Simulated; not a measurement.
Structure: Tl9SbTe6 (I4) from a database of computed structures, at its r2SCAN+rVV10 minimum. It is tetragonal, I4 (No. 79); a = 8.847 Å, c = 13.174 Å in the conventional setting, 32.22 Å³ an atom. Around Tl lie 5 Te at 3.18–3.59 Å; around Tl lie 5 Te at 3.17–3.68 Å; around Tl lie 6 Te at 3.33–3.55 Å; around Sb lie 6 Te at 2.94–3.35 Å; around Te lie 1 Sb at 2.94 Å and 9 Tl at 3.55–3.68 Å; around Te lie 1 Sb at 3.15 Å and 7 Tl at 3.17–3.57 Å; around Te lie 9 Tl at 3.33–3.56 Å and 1 Sb at 3.35 Å.

```cif
data_structure
_symmetry_space_group_name_H-M 'I4'
_symmetry_Int_Tables_number 79
_cell_length_a 8.8465
_cell_length_b 8.8465
_cell_length_c 13.1744
_cell_angle_alpha 90.000
_cell_angle_beta 90.000
_cell_angle_gamma 90.000
_cell_volume 1031.05
loop_
_atom_site_label
_atom_site_type_symbol
_atom_site_symmetry_multiplicity
_atom_site_Wyckoff_symbol
_atom_site_fract_x
_atom_site_fract_y
_atom_site_fract_z
_atom_site_occupancy
Tl1 Tl 8 c 0.85995 0.65119 0.15171 1
Tl2 Tl 8 c 0.14624 0.64790 0.33317 1
Tl3 Tl 2 a 0.50000 0.50000 0.49501 1
Sb1 Sb 2 a 0.50000 0.50000 0.00211 1
Te1 Te 2 a 0.50000 0.50000 0.22519 1
Te2 Te 8 c 0.15035 0.32234 0.49263 1
Te3 Te 2 a 0.00000 0.00000 0.24779 1
```

The questions ask for values computed with an electronic-structure code on this geometry. (Simulation; no magnetic order is allowed.)

Given (4×4×4 mesh): The r2SCAN gap is indirect, 0.69 eV (Γ–M (0.10 of the way from Γ) to k = (-0.023, 0.023, 0.263)), below the direct gap of 0.89 eV at Γ.

Question: How does the gap change from r2SCAN to PBE+SOC (4×4×4)?

Answer: With PBE+SOC the valence top lies at k = (0.073, 0.070, -0.070) and the conduction bottom at k = (-0.023, 0.023, 0.263), 0.26 eV higher; the smallest vertical gap, at k = (-0.023, 0.023, 0.263), is 0.48 eV. The gap differs by -0.43 eV from r2SCAN's.

Question: Estimate the gap with HSE06 on 2×2×2.

Answer: With HSE06 the valence top lies at k = (0.073, 0.070, -0.070) and the conduction bottom at k = (-0.023, 0.023, 0.263), 0.74 eV higher; the smallest vertical gap, at Γ, is 0.97 eV. The gap differs by +0.05 eV from r2SCAN's.

Question: What does PBE0 give for the gap (2×2×2 mesh)?

Answer: With PBE0 the valence top lies at k = (0.073, 0.070, -0.070) and the conduction bottom at k = (-0.023, 0.023, 0.263), 1.19 eV higher; the smallest vertical gap, at k = (-0.023, 0.023, 0.263), is 1.43 eV. The gap differs by +0.50 eV from r2SCAN's.

Question: What do these levels agree on?

Answer: All these functionals give a gap of the same kind, indirect.

Only the levels marked +SOC include spin-orbit coupling.

Where an edge lies off the special points, it is a point of the mesh or the k point where a search put PBE's edge or least direct gap, reused for the other functionals, whose own edges may lie a little apart.

Coordinates of k points refer to the reciprocal vectors of the primitive cell of the runs.

The meshes of the hybrids are coarse, so their gaps aren't converged to the digits shown.

PBE's own run along the path (0.50 eV) came before the search for the edges and missed one, so it isn't listed.

Timing: 7 timed runs behind this (inputs of 16 atoms) needed 22 s to 4.3 min of wall time each (median 74 s), on one NVIDIA H100 GPU, with 2 threads of AMD EPYC 7R13 (Zen 3). Of these: PBE band structure, 22 s; r2SCAN single point, 41 s; PBE0 single point, 2.5 min; HSE06 single point, 4.1 min; r2SCAN+rVV10 relaxation, 4.3 min. Each time covers all that its run computed. The hosts were shared with other jobs. The program was a development build.
